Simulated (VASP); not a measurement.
Wanted: the native input for a VASP 6.6.1 run.

| Quantity | Value |
| --- | --- |
| Task | electron localisation function |
| Functional | LAK |
| Potentials or basis | VASP PAW PBE potentials, release 64 (Ru_pv, Nb_sv) |
| Cutoff | 520 eV |
| k mesh | 8 × 8 × 8 |
| Occupations | methfessel-paxton, width 0.2 eV |
| Spin | no spin polarisation |
| Further INCAR settings | ALGO = Normal; EDIFF = 1e-06 |

The structure of NbRu lies in POSCAR:

```
NbRu
1.0
    3.2149070000      0.0149780000     -0.0255590000
    0.0149780000      3.1672350000      0.0166130000
   -0.0255590000      0.0166130000      3.1704440000
Ru Nb
1 1
Direct
    0.5000000000      0.5000000000      0.5000000000
    0.0000000000      0.0000000000      0.0000000000
```

The cell isn't the ideal one: cell strained at random at fixed volume.

The input as run:

INCAR

```
ALGO     = Normal         # electronic algorithm
EDIFF    = 1E-6           # SCF threshold, eV
ENCUT    = 520            # plane-wave cutoff, eV
ISIF     = 2              # what is computed and relaxed
ISMEAR   = 1              # smearing method
LASPH    = True           # aspherical terms in the spheres
LCHARG   = True           # write CHGCAR
LELF     = True           # ELF
LMIXTAU  = True         
LREAL    = False          # projectors in reciprocal space
LWAVE    = False          # write WAVECAR
METAGGA  = LAK            # meta-GGA
NELM     = 80             # most SCF steps
PREC     = Accurate       # precision mode
SIGMA    = 0.2            # smearing width, eV
```

KPOINTS

```
k-points
0
Gamma
  8 8 8
```

Potentials or basis: VASP PAW PBE potentials, release 64 (Ru_pv, Nb_sv).

Launch:

```console
$ cat potpaw_PBE.64/Ru_pv/POTCAR potpaw_PBE.64/Nb_sv/POTCAR > POTCAR
$ mpirun -np 1 vasp_std > vasp.out
```

It gave:

The pressure is 4.3 GPa and the band gap on the k mesh is none (metal or under the smearing width).

Caveat: the PAW data sets were made with another functional, which shifts forces and pressure a little.

Run time: 4.7 min on 1 thread of Intel(R) Xeon(R) Platinum 8559C (Emerald Rapids) (shared host), peak memory 0.26 GiB.
